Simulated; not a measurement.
Input of a run:

Contents of input.yaml:

```yaml
crystal:
  lattice:
    - [1.58090606, -4.24111568, 0.0]
    - [1.58090606, 4.24111568, 0.0]
    - [0.0, 0.0, 3.0951265]
  atoms:
    - { symbol: W, position: [0.14461477, 0.85538523, 0.25] }
    - { symbol: W, position: [0.85538523, 0.14461477, 0.75] }
    - { symbol: B, position: [0.43897816, 0.56102184, 0.25] }
    - { symbol: B, position: [0.56102184, 0.43897816, 0.75] }
hamiltonian:
  xc: pbesol
  pseudopotentials: { kind: paw }
kpoints:
  mp_grid: { grid: [7, 7, 7] }
scf:
  occupations: { method: fermi_dirac, width: 0.05 }
output:
  forces: true
  stress: true
elastic:
  mode: clamped_ion
  stencil: two_point
```

Potentials or basis: built-in PAW.

Run with:

```console
$ dft run input.yaml --threads 2 --pin off --max-ram 5632MiB --backend cpu --events-out ev --progress --plain --runs-dir out
```

What does it give for the Voigt bulk modulus?

345 GPa.

Predict the band gap on the k mesh.

none (metal or under the smearing width).

Forces on the atoms (eV/Å):
```
W    0.000 -0.126  0.000
W    0.000  0.126  0.000
B    0.000  0.015  0.000
B    0.000 -0.015  0.000
```

Caveat: the cell is more than 3 GPa from zero pressure, which shifts response properties; elastic constants of metals need much finer meshes, so these are rough; the PAW data sets come from PBE, with cores solved anew for the run's functional, which leaves a small shift of forces and pressure. Spin-orbit coupling is left out, which matters for the levels of W.
